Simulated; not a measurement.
# Biaxial strain in Li$_{2}$S (Fm-3m)

```xyz
3
Lattice="2.8445 2.8445 0.0000 -2.8445 2.8445 0.0000 0.0000 2.8445 2.8445" Properties=species:S:1:pos:R:3 pbc="T T T"
Li   -1.4223    4.2668    1.4223
Li    1.4223    4.2668    1.4223
S     0.0000    0.0000    0.0000
```

This cell was relaxed by PAW under r²SCAN. A film on a (001) substrate is mimicked by stretching x and y by ε∥; the length along z and the atoms then relax by PAW (default files of the program, cutoff 500 eV, stress met within about 0.05 GPa). Stress and levels come from r²SCAN, PAW on the program's default frozen-core files (fitted under PBE), scalar-relativistic; k mesh 8×8×8, fixed occupations, cutoff 500 eV. Conduction levels are in eV over the valence top, at fixed fractional wave vectors.

```csv
ε∥ (%),ε⊥ (%),"σ∥ (GPa, tension positive)",X ⊥ z,X ∥ z,Γ,L (oblique),2nd valence level at Γ,3rd
-2.0,1.010,-2.12,3.771,3.912,5.093,6.801,0.000,-0.110
-1.0,?,?,?,?,?,?,?,?
-0.5,0.300,-0.52,3.848,3.883,4.992,6.860,0.000,-0.027
0.0,0.000,-0.04,3.873,3.873,4.962,6.844,0.000,0.000
0.5,-0.200,0.46,3.873,3.842,4.903,6.786,-0.023,-0.023
1.0,-0.430,0.93,3.872,3.812,4.847,6.722,-0.046,-0.046
2.0,-0.804,1.84,3.872,3.758,4.733,6.588,-0.086,-0.086
```

The last two columns are counted from the highest valence level at Γ.

**Question.** How does the film contract along z, and how stiff is it in the plane?

**Answer.** Quadratic fits through the 6 rows shown have slopes dε⊥/dε∥ = -0.458 and dσ∥/dε∥ = 99.0 GPa at zero strain. Elasticity asks −2C12/C11 = -0.443 and C11 + C12 − 2C12²/C11 = 99.2 GPa, from PAW constants C11 = 88.3, C12 = 19.6 GPa. At the level of the σ∥ column the films keep up to 0.09 GPa along z against the unstrained cell; this and the cubic term, which a quadratic fit over ±2 % leaves out, limit the agreement.

**Question.** Which shear deformation potential b does the valence splitting give?

**Answer.** Without spin-orbit coupling the single level moves against the pair by 3b(ε⊥ − ε∥): -0.0274 eV at ε⊥ − ε∥ = 0.00800 and 0.0230 eV at -0.00700, so b = -1.12 eV.

**Question.** And the uniaxial potential of the lowest valleys?

**Answer.** The valley along z moves against those in the plane by Ξu(ε⊥ − ε∥): from 0.0357 to -0.0302 eV between the two smallest strains, so Ξu = 4.39 eV.

**Question.** Fill the row at ε∥ = -1.0 %.

**Answer.** The fits give ε⊥ = 0.503 % and σ∥ = -1.05 GPa. Computed: ε⊥ (%) = 0.514, σ∥ (GPa, tension positive) = -1.05, X ⊥ z = 3.823, X ∥ z = 3.892, Γ = 5.027, L (oblique) = 6.863, 2nd valence level at Γ = 0.000, 3rd = -0.053. The levels have a kink at zero strain, where another valence state takes the top, so one parabola doesn't fit them.

**Question.** How fast does the least gap among these points move on each side of zero strain?

**Answer.** dE_g/dε∥ is 51 meV per % on the compressed side and -61 on the stretched side, so the gap falls either way. The lowest conduction level lies at X ⊥ z under the strongest compression and at X ∥ z under the strongest tension.

Limits of these numbers: frozen-core PAW files fitted under PBE, their cores solved anew for the functional of the run; semilocal gaps are low, and the spacing of valleys can be off by tenths of an eV; levels are read at fixed fractional k, so an edge that moves off these points is missed.

Time and hardware: 15 timed runs behind this (inputs of 3 atoms) needed 4 to 50 s of wall time each (median 10 s), on one thread of Arm Neoverse V1. For example: r2SCAN relaxation (7 runs), 10 to 15 s each; r2SCAN elastic-constant run, 50 s. Launch command: `dft run input.yaml --threads 1 --pin off --max-ram 3072MiB --backend cpu --events-out ev --progress --plain --runs-dir out`. Each time covers all that its run computed. The hosts were shared with other jobs. The program was a development build.
